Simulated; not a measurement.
**K3SO4F: kick along a soft mode, then relaxed**

Computed with DFT PBE, scalar-relativistic, plane waves, PAW. Settings: plane waves to 420 eV, k-mesh 4×4×4 (Γ-centred), Gaussian smearing 0.05 eV. No spin polarisation. Energies are free energies at this smearing, counted from the undisturbed cell; pressure is positive in compression.

Reference structure (relaxed at this level; it needn't be the usual structure):

```xyz
9
Lattice="5.4786 0.0000 0.0000 0.0000 5.4786 0.0000 0.0000 0.0000 5.4786" Properties=species:S:1:pos:R:3 pbc="T T T"
K     2.7393    0.0000    0.0000
K     0.0000    0.0000    2.7393
K     0.0000    2.7393    0.0000
S     2.7393    2.7393    2.7393
O     1.8729    1.8729    3.6057
O     1.8729    3.6057    1.8729
O     3.6057    1.8729    1.8729
O     3.6057    3.6057    3.6057
F     0.0000    0.0000    0.0000
```

The atoms are moved along a zone-centre mode of 59 cm⁻¹ (Å):

| atom | ux | uy | uz |
| --- | --- | --- | --- |
| K1 | 0.000 | -0.069 | 0.000 |
| K2 | 0.069 | 0.069 | 0.000 |
| K3 | -0.069 | 0.000 | 0.000 |
| S4 | 0.000 | 0.000 | 0.000 |
| O5 | 0.061 | 0.061 | 0.122 |
| O6 | -0.061 | -0.061 | 0.000 |
| O7 | -0.061 | -0.061 | 0.000 |
| O8 | 0.061 | 0.061 | -0.122 |
| F9 | 0.000 | 0.000 | 0.000 |

Cell and atoms are then relaxed.

**Question.** Does the relaxation return to the undisturbed structure?

**Answer.** Yes (up to a choice of domain or origin): same space group and volume, and an energy -0.1 meV/atom from it. The final space group reads P-43m (tolerance 0.01 Å) and the volume changes by 0.05 %.

Final structure:

```yaml
crystal:
  lattice:
    - [5.47952, -0.00009, -0.00008]
    - [-0.00009, 5.47952, -0.00008]
    - [-0.00008, -0.00008, 5.47941]
  atoms:
    - { symbol: K, position: [0.49999, 0.99977, 0.00000] }
    - { symbol: K, position: [0.00023, 0.00023, 0.50002] }
    - { symbol: K, position: [0.99977, 0.49999, 0.00000] }
    - { symbol: S, position: [0.50000, 0.50000, 0.49999] }
    - { symbol: O, position: [0.34211, 0.34211, 0.65860] }
    - { symbol: O, position: [0.34163, 0.65789, 0.34186] }
    - { symbol: O, position: [0.65789, 0.34163, 0.34186] }
    - { symbol: O, position: [0.65837, 0.65837, 0.65765] }
    - { symbol: F, position: [0.00000, 0.00000, 0.00002] }
```

The relaxation, step by step (energy from the first step; small jumps at an unchanged geometry come where the plane waves are selected anew for the new cell):

```
step  ΔE (meV/atom) largest force component (eV/Å) pressure (GPa)
   1            0.0                           0.232           -0.47
   2           -0.8                           0.189           -0.33
   3           -1.2                           0.107           -0.21
   4           -1.5                           0.019            0.04
   5           -1.5                           0.001            0.01
   6           -1.6                           0.001            0.01
```

Frames along the relaxation (Å, eV/Å):

```xyz
9
Lattice="5.479 0.000 0.000 0.000 5.479 0.000 0.000 0.000 5.479" Properties=species:S:1:pos:R:3:forces:R:3 pbc="T T T" step=1
K     2.739   -0.069    0.000    0.000    0.033   -0.003
K     0.069    0.069    2.739   -0.034   -0.034   -0.006
K    -0.069    2.739    0.000    0.033    0.000   -0.003
S     2.739    2.739    2.739    0.011    0.011    0.136
O     1.934    1.934    3.728    0.172    0.172   -0.232
O     1.812    3.544    1.873    0.078   -0.036    0.118
O     3.544    1.812    1.873   -0.036    0.078    0.118
O     3.667    3.667    3.483   -0.225   -0.225   -0.125
F     0.000    0.000    0.000    0.000    0.000   -0.004
9
Lattice="5.481 -0.003 0.000 -0.003 5.481 0.000 0.000 0.000 5.483" Properties=species:S:1:pos:R:3:forces:R:3 pbc="T T T" step=2
K     2.741   -0.023    0.000   -0.001   -0.019   -0.007
K     0.021    0.021    2.734    0.021    0.021    0.010
K    -0.023    2.741    0.000   -0.019   -0.001   -0.007
S     2.739    2.739    2.744    0.006    0.006    0.127
O     1.912    1.912    3.693    0.121    0.121   -0.189
O     1.832    3.565    1.876    0.058   -0.016    0.075
O     3.565    1.832    1.876   -0.016    0.058    0.075
O     3.647    3.647    3.531   -0.169   -0.169   -0.095
F     0.001    0.001   -0.008   -0.001   -0.001    0.013
9
Lattice="5.480 0.004 -0.001 0.004 5.480 -0.001 -0.001 -0.001 5.483" Properties=species:S:1:pos:R:3:forces:R:3 pbc="T T T" step=3
K     2.739   -0.005   -0.007    0.002   -0.019    0.025
K     0.008    0.008    2.758    0.017    0.017   -0.036
K    -0.005    2.739   -0.007   -0.019    0.002    0.025
S     2.742    2.742    2.736    0.006    0.006    0.051
O     1.896    1.896    3.649    0.072    0.072   -0.107
O     1.853    3.586    1.869    0.040   -0.016    0.065
O     3.586    1.853    1.869   -0.016    0.040    0.065
O     3.631    3.631    3.561   -0.104   -0.104   -0.059
F    -0.001   -0.001    0.017    0.002    0.002   -0.028
9
Lattice="5.481 0.001 0.000 0.001 5.481 0.000 0.000 0.000 5.480" Properties=species:S:1:pos:R:3:forces:R:3 pbc="T T T" step=4
K     2.741   -0.004    0.000    0.000    0.000    0.000
K     0.005    0.005    2.741    0.000    0.000   -0.002
K    -0.004    2.741    0.000    0.000    0.000    0.000
S     2.741    2.741    2.740    0.000    0.000    0.005
O     1.881    1.881    3.617   -0.019   -0.019    0.012
O     1.870    3.602    1.874   -0.016    0.019   -0.016
O     3.602    1.870    1.874    0.019   -0.016   -0.016
O     3.613    3.613    3.595    0.015    0.015    0.018
F     0.000    0.000    0.001    0.000    0.000   -0.001
9
Lattice="5.480 0.000 0.000 0.000 5.480 0.000 0.000 0.000 5.479" Properties=species:S:1:pos:R:3:forces:R:3 pbc="T T T" step=5
K     2.740   -0.001    0.000    0.000    0.000    0.000
K     0.001    0.001    2.740    0.000    0.000    0.000
K    -0.001    2.740    0.000    0.000    0.000    0.000
S     2.740    2.740    2.740    0.000    0.000    0.000
O     1.875    1.875    3.609    0.000    0.000   -0.001
O     1.872    3.605    1.873    0.001    0.000    0.001
O     3.605    1.872    1.873    0.000    0.001    0.001
O     3.607    3.607    3.603    0.000    0.000    0.000
F     0.000    0.000    0.000    0.000    0.000    0.000
9
Lattice="5.480 0.000 0.000 0.000 5.480 0.000 0.000 0.000 5.479" Properties=species:S:1:pos:R:3:forces:R:3 pbc="T T T" step=6
K     2.740   -0.001    0.000    0.000    0.000    0.000
K     0.001    0.001    2.740    0.000    0.000    0.000
K    -0.001    2.740    0.000    0.000    0.000    0.000
S     2.740    2.740    2.740    0.000    0.000    0.000
O     1.875    1.875    3.609    0.000    0.000   -0.001
O     1.872    3.605    1.873    0.001    0.000    0.000
O     3.605    1.872    1.873    0.000    0.001    0.000
O     3.607    3.607    3.603    0.000    0.000    0.000
F     0.000    0.000    0.000    0.000    0.000    0.000
```

Cost: 1 run of about 2.2 core-minutes, on Arm Neoverse V1 (shared hosts).